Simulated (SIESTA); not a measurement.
# HfB in SIESTA: convergence with real-space mesh cutoff

Input of the first run (real-space mesh cutoff 100 Ry); the others differ in this setting and in those tied to it:

Contents of run.py:

```python
from ase import Atoms
from ase.calculators.siesta import Siesta
from ase.units import Ry, GPa

atoms = Atoms(
    ['Hf', 'B'],
    cell=[
        [0.0, 2.31, 2.31],
        [2.31, 0.0, 2.31],
        [2.31, 2.31, 0.0],
    ],
    scaled_positions=[
        [0.496794, 0.511414, 0.508457],
        [-0.009645, -0.005392, -0.007183],
    ],
    pbc=True,
)

fdf = {
    'SCFMustConverge': False,
    'OccupationFunction': 'FD',
    'ElectronicTemperature': '0.05 eV',
    'MaxSCFIterations': '120',
    'SCF.Mixer.Method': 'Pulay',
    'SCF.Mixer.Weight': '0.25',
    'SCF.Mixer.History': '8',
    'SCF.DM.Tolerance': '5.0e-05',
    'SCF.H.Tolerance': '1.0e-03 eV',
    'WriteForces': 'true',
    'Charge.Mulliken': 'end',
    'PAO.Basis': ['Hf.1 5', 'n=5 0 2', '  3.241 0.000', 'n=6 0 2', '  8.098 0.000', 'n=5 1 2', '  3.929 0.000', 'n=6 1 1', '  8.098', 'n=5 2 2', '  7.811 0.000'],
}
calc = Siesta(
    label="HfB",
    command="siesta < PREFIX.fdf > PREFIX.out",
    pseudo_path="pseudos",
    pseudo_qualifier="",
    xc=('LDA', 'PW92'),
    basis_set="DZP",
    mesh_cutoff=100 * Ry,
    energy_shift=0.003 * Ry,
    kpts=[8, 8, 8],
    spin="non-polarized",
    fdf_arguments=fdf,
)
atoms.calc = calc

print(f"energy = {atoms.get_potential_energy():.6f} eV")
free = atoms.get_potential_energy(force_consistent=True)
print(f"free energy = {free:.6f} eV")
print("forces (eV/A):")
print(atoms.get_forces(apply_constraint=False).round(6))
print("stress (GPa, Voigt order, tension positive):", (atoms.get_stress() / GPa).round(4))
```

Potentials or basis: PseudoDojo 0.4 standard (LDA files), DZP (energy shift 0.003 Ry; two zetas on semicore shells).

Command:

```console
$ python run.py
```

The cell isn't the ideal one: atoms moved at random, drawn with an rms of 0.05 Å.

Hardware: 1 thread of Intel(R) Xeon(R) 6975P-C (Granite Rapids) (shared host).

Q: The values tried are 100 Ry, 150 Ry, 200 Ry, 300 Ry, 400 Ry, 500 Ry, 700 Ry, 900 Ry, 1200 Ry, loosest first. From which on does the largest force stay within 0.005 eV/Å of the tightest run that finished?

A: From 200 Ry on.

```csv
real-space mesh cutoff,"energy less the tightest run, at zero smearing (meV/atom)",largest force (eV/Å),SCF cycles,CPU time (s),peak memory (GiB)
100 Ry,-0.14,1.183,10,22,0.19
150 Ry,0.01,1.166,10,23,0.2
200 Ry,0.01,1.172,10,26,0.21
300 Ry,0.01,1.172,10,35,0.22
400 Ry,-0.01,1.171,10,41,0.25
500 Ry,-0.01,1.171,10,52,0.25
700 Ry,0.00,1.171,10,86,0.34
900 Ry,0.00,1.171,10,87,0.37
1200 Ry,0.00,1.171,10,140,0.5
```

Against the tightest run, the energy stays within 1 meV/atom from 100 Ry on. Values are those asked for, which the program may round to a finer grid. The tightest run that finished is the yardstick and may itself not be fully converged.

Caveat, for the tightest run too: short orbitals over semicore shells can move pressures by several GPa; the basis of atomic orbitals isn't converged, which shifts pressures, moduli and gaps. Spin-orbit coupling is left out, which matters for the levels of Hf.
